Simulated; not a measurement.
# Ir (Iridium): a single-point run

The task is a single-point run on Ir (Iridium).

The COD entry's cell or inner coordinates are ideal or old and differ from later refinements, so a difference from it is no clean test against experiment.

Method: DFT, PBEsol, all-electron LAPW, scalar-relativistic; levels and slopes on a fine mesh, independent-particle optical spectra.

## 1. The structure to begin with

It takes space group Fm-3m (No. 225, cubic). The conventional cell has a = 3.831 Å, b = 3.831 Å, c = 3.831 Å, α = 90.00°, β = 90.00°, γ = 90.00°. Ir (site symmetry m-3m) has 12 Ir at 2.71 Å as nearest neighbours.

As a file:

```
CELL_PARAMETERS angstrom
0.00000 1.91560 1.91560
1.91560 0.00000 1.91560
1.91560 1.91560 0.00000
ATOMIC_POSITIONS crystal
Ir 0.00000 0.00000 0.00000
```

## 2. The calculation

Contents of input.yaml:

```yaml
crystal:
  lattice:
    - [0.0, 1.9156, 1.9156]
    - [1.9156, 0.0, 1.9156]
    - [1.9156, 1.9156, 0.0]
  atoms:
    - { symbol: Ir, position: [0.0, 0.0, 0.0] }
kpoints:
  mp_grid: { grid: [1, 1, 1] }
scf:
  occupations: { method: fermi_dirac, width: 0.05 }
  max_iter: 60
hamiltonian:
  xc: pbesol
  pseudopotentials: { kind: all_electron, lapw: { basis_error: 0.001 } }
output:
  forces: true
  stress: true
  eigenvalues: true
  eigenstates:
    nscf_kmesh: { grid: [24, 24, 24] }
    de_dk: true
    e_range: [-14, 14]
  optics:
    e_range: [0, 20]
    de: 0.2
    sigma: 0.1
    bands: { spectra_wanted_up_to: 20 }
    nscf_kmesh: { grid: [24, 24, 24] }
    drude_damping: 0.05
checkpoint:
  write: ck
  write_wavefunctions: false
```

On the command line:

```sh
$ dft run input.yaml --threads 1 --pin off --max-ram 3072MiB --backend cpu --events-out ev --progress --plain --runs-dir out
```

Q: Will this input give a usable result? If not, why, and what should change?

This run ends as converged, with warnings (optics on partly filled bands). It gives a pressure of 22 GPa, which is large; a structure far from rest gives such values too, whatever the setting.

In the input, kpoints.mp_grid.grid is [1, 1, 1]. One k-point can't sample the Brillouin zone of so small a cell.

Run again and compare: set kpoints.mp_grid.grid to [16, 16, 16].

Of two timed runs behind this, the shorter took 45 s of wall time and the longer 51 s, on one thread of Intel Xeon 6975P-C (Granite Rapids). For example: PBEsol band structure, 51 s. The hosts were shared with other jobs. The program was a development build.
